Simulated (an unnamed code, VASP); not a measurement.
AlN: VASP beside the unnamed code

```
CELL_PARAMETERS angstrom
3.17405 0.00000 0.00000
-1.58703 2.74881 0.00000
0.00000 0.00000 5.07869
ATOMIC_POSITIONS crystal
Al 0.66667 0.33333 0.50000
Al 0.33333 0.66667 0.00000
N 0.66667 0.33333 0.88000
N 0.33333 0.66667 0.38000
```

Alike in both runs: task single point; functional PBE; dispersion D4; k mesh 10 × 10 × 6; occupations fermi-dirac, width 0.05 eV; no spin polarisation.

|  | VASP | unnamed code |
| --- | --- | --- |
| version | VASP 6.6.1 | unnamed code |
| potentials or method | VASP PAW PBE potentials, release 64 (Al, N) | unnamed-code PAW |
| plane-wave cutoff (eV) | 520 | 420 |
| valence electrons in the cell | 16 | 16 |

|  | VASP | unnamed code | unnamed code less VASP |
| --- | --- | --- | --- |
| gap on the k mesh at the Fermi level (eV) | 3.72 | 3.71 | -0.008 |
| least direct gap on the mesh (eV) | 3.72 | 3.71 | -0.008 |
| pressure (GPa) | -11.5 | -11.3 | +0.27 |
| largest component of the traceless stress (GPa) | 1.32 | 1.28 | -0.040 |
| rms of the force components (eV/Å) | 0.050 | 0.050 | +0.0002 |
| dispersion energy (meV/atom) | -289.1 | -289.2 | -0.11 |

Atom by atom the forces differ by 0.000 eV/Å (rms over components).

Caveats: the pressure holds a Pulay correction of +0.5 GPa for the finite cutoff (unnamed code).

How long it took:

- unnamed code: 1.7 s of wall time on 2 threads of an Arm Neoverse V2, started by `dft run input.yaml --threads 2 --pin off --max-ram 5120MiB --backend cpu --events-out ev --progress --plain --runs-dir out`.

Each time is that of a single run on a host shared with other jobs, which can slow it. A run may also have computed things that aren't shown. The unnamed code was a development build.
